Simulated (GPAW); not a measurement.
Runs of GPAW 26.7.0 on NbCo3. Symmetry: Pm-3m, No. 221, cubic system. Conventional cell: a = 3.614 Å, b = 3.614 Å, c = 3.614 Å, α = 90.00°, β = 90.00°, γ = 90.00°. Nb (site symmetry m-3m) is surrounded by 12 Co at 2.56 Å. Around Co (site symmetry 4/mmm) lie 4 Nb at 2.56 Å and 8 Co at 2.56 Å. The cell comes from a database or a generator and needn't be the stable form of this composition.

| U | pressure (GPa) | moment (μB) |
| --- | --- | --- |
| Co d U = 3 eV | (a) | 1.80 |
| Co d U = 8 eV | 43.9 | 6.19 |
| Co d U = 4 eV | 2.7 | 2.00 |
| Co d U = 2 eV | -3.2 | 1.80 |
| Co d U = 1 eV | (b) | 1.77 |
| Co d U = 6 eV | 38.5 | 6.13 |

Alike in all rows: task band structure; level PBEsol+U; potentials or basis PAW data sets generated in the run's folder for this functional, pw; spin collinear, ferromagnetic start; cell as given; k mesh 7 × 7 × 7; cutoff (eV) 600; smearing fermi-dirac 0.05 eV.

**Question.** Fill in the values left out.

**Answer.** (a) -1.3; (b) -3.7.

Caveats: the U is typed as a test and isn't derived for this compound; the pressure on the cell as given is tens of GPa (some runs).

Timing: 6 timed runs behind this (PBEsol+U band structure; inputs of 4 atoms) took 4.7 to 8.7 min of wall time each (median 5.1 min), on one thread of Arm Neoverse V1. The hosts were shared with other jobs.
